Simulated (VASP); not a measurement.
# TaN (P6_3/mmc) in VASP: a series of runs, part 2 of 2

VASP 6.6.1. The steps go on from the part before.

## 4. Single point, LDA+U, collinear spin, ferromagnetic start

Input file INCAR:

```
SYSTEM = TaN
PREC = Accurate
ENCUT = 520
EDIFF = 1E-6
ISMEAR = 0
SIGMA = 0.05
LREAL = .FALSE.
LASPH = .TRUE.
NELM = 100
ALGO = Normal
ISIF = 2
LWAVE = .FALSE.
LCHARG = .FALSE.
ISPIN = 2
MAGMOM = 0.5 0.5 0 0
LORBIT = 11
NUPDOWN = 4
LMAXMIX = 4
LDAU = .TRUE.
LDAUTYPE = 2
LDAUL = 2 -1
LDAUU = 6 0
LDAUJ = 0 0
LDAUPRINT = 1
GGA = CA
```

Input file KPOINTS:

```
Automatic mesh
0
G
  7 7 4
  0 0 0
```

Input file POSCAR:

```
TaN
1.0
    3.0480018400      0.0000000000      0.0000000000
   -1.5240009200      2.6396470300      0.0000000000
    0.0000000000      0.0000000000      4.9179997800
Ta N
2 2
Direct
    0.0000000000      0.0000000000      0.0000000000
    0.0000000000      0.0000000000      0.5000000000
    0.3333333333      0.6666666667      0.2500000000
    0.6666666667      0.3333333333      0.7500000000
```

Potentials or basis: VASP PAW LDA potentials, release 64 (Ta_pv, N).

Run with:

```bash
$ cat potpaw_LDA.64/Ta_pv/POTCAR potpaw_LDA.64/N/POTCAR > POTCAR
$ mpirun -np 1 vasp_std > vasp.out
```

OUTCAR:

```text
SYSTEM = TaN
   PREC = Accurate
   ENCUT = 520
   EDIFF = 1E-6
   ISMEAR = 0
   LREAL = .FALSE.
   LASPH = .TRUE.
   NELM = 100
   ISIF = 2
   ISPIN = 2
   LORBIT = 11
   NUPDOWN = 4
   GGA = CA

 ion  position               nearest neighbor table
   1  0.000  0.000  0.000-   3 2.15   4 2.15   4 2.15   3 2.15   4 2.15   3 2.15   2 2.46   2 2.46

   2  0.000  0.000  0.500-   3 2.15   4 2.15   4 2.15   3 2.15   4 2.15   3 2.15   1 2.46   1 2.46

   3  0.333  0.667  0.250-   1 2.15   2 2.15   1 2.15   2 2.15   1 2.15   2 2.15
   4  0.667  0.333  0.750-   1 2.15   2 2.15   1 2.15   2 2.15   1 2.15   2 2.15

  LATTYP: Found a hexagonal cell.
 ALAT       =     3.0480018400
 C/A-ratio  =     1.6135160142

  Lattice vectors:

 A1 = (   3.0480018400,   0.0000000000,   0.0000000000)
 A2 = (  -1.5240009200,   2.6396470300,   0.0000000000)
 A3 = (   0.0000000000,   0.0000000000,   4.9179997800)

Analysis of symmetry for initial positions (statically):
=====================================================================
 Subroutine PRICEL returns:
 Original cell was already a primitive cell.

 Routine SETGRP: Setting up the symmetry group for a
 hexagonal supercell.

 Subroutine GETGRP returns: Found 24 space group operations
 (whereof 12 operations were pure point group operations)
 out of a pool of 24 trial point group operations.

The static configuration has the point symmetry D_3d.
 The point group associated with its full space group is D_6h.

Analysis of symmetry for dynamics (positions and initial velocities):
=====================================================================
 Subroutine PRICEL returns:
 Original cell was already a primitive cell.

 Routine SETGRP: Setting up the symmetry group for a
 hexagonal supercell.

 Subroutine GETGRP returns: Found 24 space group operations
 (whereof 12 operations were pure point group operations)
 out of a pool of 24 trial point group operations.

The dynamic configuration has the point symmetry D_3d.
 The point group associated with its full space group is D_6h.

Analysis of structural, dynamic, and magnetic symmetry:
=====================================================================
 Subroutine PRICEL returns:
 Original cell was already a primitive cell.

 Routine SETGRP: Setting up the symmetry group for a
 hexagonal supercell.

 Subroutine GETGRP returns: Found 24 space group operations
 (whereof 12 operations were pure point group operations)
 out of a pool of 24 trial point group operations.

The overall configuration has the point symmetry D_3d.
 The point group associated with its full space group is D_6h.

 Subroutine INISYM returns: Found 24 space group operations
 (whereof 12 operations are pure point group operations),
 and found     1 'primitive' translations

[... 183 lines left out ...]
  0.0000 -0.1380  0.0000 -0.0000  0.3959

spin component  2

  0.1099  0.0000 -0.0000  0.0650  0.0000
  0.0000  0.1538  0.0000 -0.0000  0.0650
 -0.0000  0.0000  0.0701 -0.0000  0.0000
  0.0650 -0.0000 -0.0000  0.1538 -0.0000
  0.0000  0.0650  0.0000 -0.0000  0.1099

 occupancies and eigenvectors

  o =  0.0633  v =  0.0000  0.0000  0.0000  0.0000  0.0000 -0.8124 -0.0000 -0.0000  0.5831  0.0000      0.0000  0.0000  0.0000  0.0000  0.0000  0.0000  0.0000  0.0000  0.0000  0.0000
  o =  0.0633  v =  0.0000  0.0000  0.0000  0.0000  0.0000 -0.0000  0.5831  0.0000  0.0000 -0.8124      0.0000  0.0000  0.0000  0.0000  0.0000  0.0000  0.0000  0.0000  0.0000  0.0000
  o =  0.0701  v =  0.0000  0.0000  0.0000  0.0000  0.0000 -0.0000 -0.0000  1.0000  0.0000  0.0000      0.0000  0.0000  0.0000  0.0000  0.0000  0.0000  0.0000  0.0000  0.0000  0.0000
  o =  0.2004  v =  0.0000  0.0000  0.0000  0.0000  0.0000 -0.5831  0.0000  0.0000 -0.8124  0.0000      0.0000  0.0000  0.0000  0.0000  0.0000  0.0000  0.0000  0.0000  0.0000  0.0000
  o =  0.2004  v =  0.0000  0.0000  0.0000  0.0000  0.0000  0.0000  0.8124  0.0000  0.0000  0.5831      0.0000  0.0000  0.0000  0.0000  0.0000  0.0000  0.0000  0.0000  0.0000  0.0000
  o =  0.2460  v = -0.6774  0.0000  0.0000 -0.7356  0.0000  0.0000  0.0000  0.0000  0.0000  0.0000      0.0000  0.0000  0.0000  0.0000  0.0000  0.0000  0.0000  0.0000  0.0000  0.0000
  o =  0.2460  v =  0.0000 -0.7356  0.0000 -0.0000 -0.6774  0.0000  0.0000  0.0000  0.0000  0.0000      0.0000  0.0000  0.0000  0.0000  0.0000  0.0000  0.0000  0.0000  0.0000  0.0000
  o =  0.5230  v = -0.7356  0.0000 -0.0000  0.6774 -0.0000  0.0000  0.0000  0.0000  0.0000  0.0000      0.0000  0.0000  0.0000  0.0000  0.0000  0.0000  0.0000  0.0000  0.0000  0.0000
  o =  0.5230  v =  0.0000  0.6774  0.0000 -0.0000 -0.7356  0.0000  0.0000  0.0000  0.0000  0.0000      0.0000  0.0000  0.0000  0.0000  0.0000  0.0000  0.0000  0.0000  0.0000  0.0000
  o =  0.5294  v =  0.0000 -0.0000  1.0000 -0.0000  0.0000  0.0000  0.0000  0.0000  0.0000  0.0000      0.0000  0.0000  0.0000  0.0000  0.0000  0.0000  0.0000  0.0000  0.0000  0.0000

 number of electron      32.0000002 magnetization       3.9999983

 Free energy of the ion-electron system (eV)
  ---------------------------------------------------
  ext. energy  EPLUGINS =         0.00000000
  ---------------------------------------------------
  free energy    TOTEN  =       -31.74209999 eV

  energy without entropy =      -31.74037459  energy(sigma->0) =      -31.74123729

 E-fermi :   6.9547     XC(G=0): -13.9242

 val. band max:       11.3248462527   @ k =   0.2857  -0.0000   0.2500
 cond. band min:       7.0625871425   @ k =   0.4286   0.0000   0.0000
 fundamental gap:     -4.2622591102
 Fermi energy:        11.3278904004

 spin component 1

 k-point     1 :       0.0000    0.0000    0.0000
  band No.  band energies     occupation
      1     -28.0540      1.00000
      2     -25.8268      1.00000
      3     -25.8268      1.00000
      4     -25.4372      1.00000
      5     -25.4372      1.00000
      6     -24.9180      1.00000
[... 565 lines left out ...]
     20      12.2369      0.00000
     21      15.6087      0.00000
 Fermi energy:         6.9547085072

 spin component 2

 k-point     1 :       0.0000    0.0000    0.0000
  band No.  band energies     occupation
      1     -27.1361      1.00000
      2     -25.0469      1.00000
      3     -25.0469      1.00000
      4     -24.6655      1.00000
      5     -24.6655      1.00000
      6     -24.1075      1.00000
[... 565 lines left out ...]
     20      14.7342      0.00000
     21      16.6145      0.00000

------------------------ aborting loop because EDIFF is reached ----------------------------------------

  FORCE on cell =-STRESS in cart. coord.  units (eV):
  Direction    XX          YY          ZZ          XY          YZ          ZX
  --------------------------------------------------------------------------------------
  -------------------------------------------------------------------------------------
  Total       13.6950047     13.6950047     37.8562640      0.0000000      0.0000000      0.0000000
  in kB      554.5276174    554.5276199   1532.8467849      0.0000000      0.0000000      0.0000000
  external PRESSURE =     880.6340074 kB  Pullay stress =       0.0000000 kB

 VOLUME and BASIS-vectors are now :
 -----------------------------------------------------------------------------
  energy-cutoff  :      520.00
  volume of cell :       39.57
      direct lattice vectors                 reciprocal lattice vectors
     3.048001840  0.000000000  0.000000000     0.328083791  0.189419265  0.000000000
    -1.524000920  2.639647030  0.000000000     0.000000000  0.378838530  0.000000000
     0.000000000  0.000000000  4.917999780     0.000000000  0.000000000  0.203334698

 POSITION                                       TOTAL-FORCE (eV/Angst)
 -----------------------------------------------------------------------------------
      0.00000      0.00000      0.00000         0.000000      0.000000      0.000000
      0.00000      0.00000      2.45900         0.000000      0.000000      0.000000
     -0.00000      1.75976      1.22950        -0.000000     -0.000000      0.000000
      1.52400      0.87988      3.68850         0.000000      0.000000      0.000000
 -----------------------------------------------------------------------------------
    total drift:                               -0.000000      0.000000      0.000000

  FREE ENERGIE OF THE ION-ELECTRON SYSTEM (eV)
  ---------------------------------------------------
  free  energy   TOTEN  =       -31.7420999884 eV

  energy  without entropy=      -31.7403745925  energy(sigma->0) =      -31.74123729

 total charge

# of ion       s       p       d       tot
------------------------------------------
    1        0.343   6.312   2.611   9.266
    2        0.343   6.312   2.611   9.266
    3        1.223   2.629   0.000   3.852
    4        1.223   2.629   0.000   3.852
--------------------------------------------------
tot          3.132  17.880   5.223  26.235

 magnetization (x)

# of ion       s       p       d       tot
------------------------------------------
    1        0.023   0.036   1.451   1.509
    2        0.023   0.036   1.451   1.509
    3       -0.001   0.100   0.000   0.099
    4       -0.001   0.100   0.000   0.099
--------------------------------------------------
tot          0.043   0.271   2.901   3.215
```

Run time: 20 s. Hardware: 1 thread of Intel Xeon Platinum 8488C (Sapphire Rapids), shared host; peak memory 0.16 GiB.

What came out:

| Item | Value |
| --- | --- |
| Free energy | -31.7421 eV |
| Pressure | 88.1 GPa |
| Net moment | 4.00 μB per cell |
| Site moments | Ta +1.51; N +0.10 μB |
| Valence electrons inside the program's atomic spheres | Ta 9.27; N 3.85 |

Eigenvalues of the final occupation matrices:
```
    site  spin  trace               eigenvalues
site 1 d     1   2.07  0.25 0.25 0.52 0.52 0.53
site 1 d     2   0.60  0.06 0.06 0.07 0.20 0.20
site 2 d     1   2.07  0.25 0.25 0.52 0.52 0.53
site 2 d     2   0.60  0.06 0.06 0.07 0.20 0.20
```

Caveat: the moment is held away from its start; the pressure on the cell as given is tens of GPa; the total moment is fixed, so each spin has its own Fermi level. Spin-orbit coupling is left out, which matters for the levels of Ta.

## 5. Overview

```csv
spin,fixed moment (μB),gap on the mesh (eV),pressure (GPa),moment (μB)
"collinear, zero start",-,none,65.8,0.00
"collinear, random start",-,none,65.8,0.00
"collinear, ferromagnetic start",4,-,88.1,4.00
```

Alike in all rows: task single point; level LDA+U; potentials or basis VASP PAW LDA potentials, release 64 (Ta_pv, N); Ta d U = 6 eV; cell as given; k mesh 7 × 7 × 4; cutoff (eV) 520; smearing gaussian 0.05 eV.

Caveats: the pressure on the cell as given is tens of GPa; the moment is held away from its start (some runs); the total moment is fixed, so each spin has its own Fermi level (some runs).

Absolute energies hang on the potentials; compare differences alone.
